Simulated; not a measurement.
## Computed properties of RbO₃I (R3m)

All numbers come from a PAW code. Calculated for a static, non-magnetic cell.

The cell is a 5-atom cell of RbO₃I (R3m) from a materials database; cell and atoms were relaxed with r2SCAN. Space group R3m (No. 160), trigonal; conventional cell a = 6.404 Å, c = 7.908 Å, 18.72 Å³ an atom. Rb is surrounded by 12 O at 3.09–3.40 Å; I is surrounded by 3 O at 1.82 Å; O is surrounded by 1 I at 1.82 Å and 4 Rb at 3.09–3.40 Å.

Relaxed lattice by functional, symmetry kept:

| functional | k mesh | a (Å) | c (Å) | volume (Å³/atom) |
| --- | --- | --- | --- | --- |
| PBE | 6×6×6 | 6.483 | 8.248 | 20.01 |
| r2SCAN | 6×6×6 | 6.404 | 7.908 | 18.72 |
| PBEsol | 6×6×6 | 6.310 | 7.835 | 18.01 |
| LDA | 6×6×6 | 6.166 | 7.559 | 16.59 |

Gaps on the r2SCAN cell, each the least over its mesh and the special points:
```
   level       k mesh  gap (eV)    kind  edges  least direct gap (eV)        rough cost
     LDA        6×6×6      2.81  direct      T                   2.81   16 core-seconds
     PBE        6×6×6      2.89  direct      T                   2.89   18 core-seconds
 PBE+SOC        6×6×6      2.70  direct     H₂                   2.70  110 core-seconds
  r2SCAN        6×6×6      3.23  direct      T                   3.23   25 core-seconds
   HSE06        4×4×4      3.98  direct      T                   3.98    5 core-minutes
DDH-PBE0        4×4×4      4.96  direct      T                   4.96    6 core-minutes
    PBE0        4×4×4      4.70  direct      T                   4.70    5 core-minutes
 LC-ωPBE  4×4×4 alone      9.05  direct      T                   9.05  2.5 core-minutes
```
PBE: smearing of 0.02 eV; the others have fixed occupations.
Wave cutoffs: 420 eV, 500 eV (r2SCAN).
A mesh marked alone had no extra points solved.
Costs come from shared machines and give only the order; PBE's includes the band path. The runs had 4 threads of Intel(R) Xeon(R) Platinum 8259CL CPU @ 2.50GHz (Skylake/Cascade Lake) (shared host).

With HSE06 the gap is 3.98 eV and direct, at T. Spin-orbit coupling changes the PBE gap by -0.193 eV, to 2.70 eV.

r2SCAN covers 32 % of the step from PBE to HSE06, while HSE06 needs about 12 times r2SCAN's rough cost (on a coarser mesh). For gaps to 0.1 eV, spin-orbit coupling (up to 0.193 eV on PBE's least or direct gap) has to be included. Among these functionals the gap stays direct.

r2SCAN (ground state on 6×6×6): ε∞: 3.47 along x and y, 3.00 along z. Born charges, averaged over directions: Rb +1.26, I +3.59, O -1.61 e. PBE (ground state on 6×6×6): The electronic dielectric tensor ε∞ is 3.68 along x and y, 3.17 along z. Born charges, averaged over directions: Rb +1.27, I +3.62, O -1.63 e.

On the PBEsol cell (a = 6.310 Å, c = 7.835 Å), with PBEsol: All optical modes at Γ are real, from 78 to 706 cm⁻¹ without the longitudinal term; this says nothing of other wave vectors. With the long-range field the highest mode reaches 767 cm⁻¹. The program warns that the force constants, and all that is formed from them, aren't settled on this k mesh. The electronic dielectric tensor ε∞ is 4.11 along x and y, 3.51 along z. With the ions relaxed, ε⁰ is 9.2 along x and y, 7.5 along z. Born charges, averaged over directions: Rb +1.28, I +3.93, O -1.74 e.

Only the levels marked +SOC include spin-orbit coupling.
